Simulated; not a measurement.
## AlN (F-43m), ideal shear of a crystal plane

The calculation used DFT PBE, scalar-relativistic, plane waves, PAW. The runs took a 420 eV cutoff, a Γ-centred 8×8×2 mesh and Gaussian smearing (0.05 eV). No spin polarisation. Energies are free energies at this smearing, counted from the undisturbed cell; pressure is positive in compression.

Reference structure (relaxed at this level; this zinc-blende form isn't the usual structure):

```
Al N
1.0
     2.20159   -2.20159    0.00000
     2.20159    0.00000   -2.20159
     8.80635    8.80635    8.80635
Al N
6 6
Direct
  0.00000 0.00000 0.39580
  0.33333 0.33333 0.22913
  0.66667 0.66667 0.56247
  0.00000 0.00000 0.89580
  0.33333 0.33333 0.72913
  0.66667 0.66667 0.06247
  0.66667 0.66667 0.43747
  0.00000 0.00000 0.27080
  0.33333 0.33333 0.60413
  0.66667 0.66667 0.93747
  0.00000 0.00000 0.77080
  0.33333 0.33333 0.10413
```

The cut lies on the cell's a–b face, a (1 -1 1) plane (indices in the standard cell, whose axes needn't be the Cartesian ones shown) of area 8.40 Å², between layers 1.91 Å apart. Vector c is tilted by f times 1·a + 1·b (length 5.393 Å) with the atoms' Cartesian places fixed: one unrelaxed fault a cell. The traction is dγ/du, the slope of γ against the slip u in Å.

```csv
f,γ (mJ/m²),traction (GPa)
0.0000,0,0.0
0.0833,456,21.0
0.1667,1823,37.2
0.2500,3435,29.9
0.3333,4152,0.0
0.4167,3547,-22.8
0.5000,2516,-19.3
0.5833,1979,-4.7
0.6667,1934,0.0
0.7500,1758,-9.2
0.8333,1118,-17.8
0.9167,350,-14.2
```

Problem. Read off the first barrier and the stress needed to climb it, and compare with Frenkel's sinusoid.

Solution. The first sampled maximum lies at f = 0.333, a slip of 1.80 Å, with γ ≈ 4152 mJ/m², which stands in for the unstable fault energy γ_us, and the steepest sampled slope before it is 37.2 GPa. A sinusoid γ = γ_us sin²(πu/λ) with its maximum there has λ = 3.59 Å and a largest slope πγ_us/λ = 36.3 GPa (1 mJ/m² per Å = 0.01 GPa). The stand-in is too high: a rotation axis of order three or more passes through this point, so the curvature is the same in every direction of the plane and the point is a peak of the γ-surface, which slip goes round.

Problem. Is there a metastable fault on this line?

Solution. Apart from points where γ returns to about zero, no local minimum shows among the samples, so at this sampling the line offers no fault for a dislocation to split on; a fault can still lie off the line.

The cut is rigid; relaxing the faces lowers these energies and usually the stresses.

Cost: 12 runs of about 2.8 core-minutes in all, on Arm Neoverse V2 (shared hosts).